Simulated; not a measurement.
A first try at an equation of state with a fit of GaSb, space group Immm, using the Python package of the program (0.2.0).

`gasb.py`
```python
'''Energy against volume for GaSb, with a fit.'''

import dft as az
import numpy as np
from pymatgen.analysis.eos import EOS

VECTORS = np.array([
    [-1.5559, 2.675, 2.89331],
    [1.5559, -2.675, 2.89331],
    [1.5559, 2.675, -2.89331],
])
SITES = [
    ('Ga', (0.0, 0.0, 0.0)),
    ('Sb', (0.5, 0.5, 0.0)),
]


def build(cell):
    crystal = az.Crystal(lattice=az.Lattice.of(cell))
    for symbol, position in SITES:
        crystal = crystal.atom(symbol, position)
    return crystal

# scale the volume, keep shape and fractions
volumes, energies, pressures = [], [], []
for scale in np.linspace(0.88, 1.12, 7):
    cell = VECTORS * scale ** (1 / 3)
    job = (
        build(cell).calculation()
        .occupations(az.OccupationsMethod.FIXED)
        .functional('pbesol')
        .basis(500)
        .kpoints(6, 6, 6)
        .stress()
    )
    data = job.run(threads=1, backend='cpu').report
    volumes.append(abs(np.linalg.det(cell)) / len(SITES))
    energies.append(data['free_energy_ev'] / len(SITES))
    pressures.append(np.trace(data['stress_gpa']) / 3)
    print(f'V = {volumes[-1]:8.4f} A^3/atom  F = {energies[-1]:.5f} eV/atom  P = {pressures[-1]:8.3f} GPa')

for form in ['pourier_tarantola', 'vinet']:
    fit = EOS(eos_name=form).fit(volumes, energies)
    print(f'{form:18s} V0 {fit.v0:8.4f} A^3/atom  B0 {fit.b0_GPa:7.1f} GPa  B1 {fit.b1:5.2f}')
```

Running `python gasb.py` prints:
```text
RunWarning: iter 1: σ=0 fill of 14 bands saw a band overlap (occupied 13.6133 eV > unoccupied 8.3751 eV) — on an unconverged iterate often a transient of an unconverged empty band; one that stands at the close is told there (band_overlap_at_count); if the run fails to converge, the spectrum is likely genuinely metallic at σ=0 — use a smearing of finite width or the tetrahedron method (which not every kind of run takes: see the entry of scf.occupations.method in the input reference), with at least one empty band (raise scf.n_extra_bands, or leave it out; where the count is already the smallest k-point's plane-wave count, raise basis.ecutwfc first)
RunWarning: the bands overlap at the fill by count (14 filled at each k-point of a channel): the highest filled level, 13.612359 eV at k-index 34, stands 5.2483 eV over the lowest empty one, 8.364100 eV at k-index 44, so that a fill of the lowest levels lies lower and no gap is reported. A metal, or a carrier in a host's bands, wants a smearing of finite width or the tetrahedron method (`scf.occupations.method`). A defect's level that its images broaden is meant whole, and this fill is then the right one; a shifted mesh or single k-points narrow the overlap
V =  21.1940 A^3/atom  F = -5075.18597 eV/atom  P =    9.326 GPa
Traceback (most recent call last):
  File "gasb.py", line 36, in <module>
    data = job.run(threads=1, backend='cpu').report
           ~~~~~~~^^^^^^^^^^^^^^^^^^^^^^^^^^
  ...
dft.NonConvergedError: did not converge after 100 iterations: dr2 = 9.03e-4 (threshold 1.00e-7), under the density mixer `msr1`, which `scf.mixing.algorithm: auto` chose by the deck's other keys (type `scf.mixing.algorithm: msr1` to keep it); at k-index 33, counted from 0 in this SCF's own list of k-points, the highest band that the last eigensolve's fill by count filled, 10.208494 eV, and the lowest that it left empty, 10.208562 eV, lay 6.823e-5 eV apart, the closest at any k-point: where those lie closer than the levels still move from one iteration to the next, and no symmetry of the run holds them equal, such a fill need not settle, and opposed starting moments at zero total moment, or else a narrow smearing, may settle it (`scf.occupations.method`, Limitations, in the input reference); raise `scf.max_iter`, which need not help a stalled SCF, or adjust the mixing (`scf.mixing`) or, under a smearing, its width (`scf.occupations.width`, in either direction: another width is another result); this SCF holds its density and magnetisation to the symmetry operations that it keeps, and cannot end on a state that breaks one of them: if the state sought breaks one, re-run with [...]
```
(Warnings from the package without file and line, shortened, repeats left out; library frames cut from the traceback.)

What is wrong, and how is it mended?

The fault: fixed occupations, though the bands overlap at this level of theory. The correction:

```diff
--- before
+++ after
@@ -29,3 +29,3 @@
         build(cell).calculation()
-        .occupations(az.OccupationsMethod.FIXED)
+        .occupations('fermi_dirac', width=0.05)
         .functional('pbesol')
```

The mended script runs so:

```console
$ python gasb.py
V =  21.1940 A^3/atom  F = -5075.60943 eV/atom  P =    5.455 GPa
V =  22.1574 A^3/atom  F = -5075.63107 eV/atom  P =    1.892 GPa
V =  23.1207 A^3/atom  F = -5075.63383 eV/atom  P =   -0.854 GPa
V =  24.0841 A^3/atom  F = -5075.62206 eV/atom  P =   -2.970 GPa
V =  25.0475 A^3/atom  F = -5075.59906 eV/atom  P =   -4.616 GPa
V =  26.0108 A^3/atom  F = -5075.56726 eV/atom  P =   -5.910 GPa
V =  26.9742 A^3/atom  F = -5075.52854 eV/atom  P =   -6.928 GPa
pourier_tarantola  V0  22.8047 A^3/atom  B0    62.0 GPa  B1  4.64
vinet              V0  22.8005 A^3/atom  B0    62.1 GPa  B1  4.84
```

Caveats:
- Absolute energies stand on the zero of these potentials, so only differences at equal settings mean something.
- Shape and fractional positions are held along the curve, so the bulk modulus is an upper value where they are free to relax, by a factor of two or more in layered or hydrogen-bonded cells.
- The mesh is modest for a metal, so energies can be off by several to tens of meV an atom and pressures by half a GPa or more; differences at equal mesh fare better.
- Pressure is positive in compression.
- This cell is a computed structure, which may not be the phase found in nature.
- Hardware and time: 19 s on 1 thread of Arm Neoverse V2 (shared host), peak memory 0.52 GiB.

(Lines on the test bed's own set-up are left out of the output.)
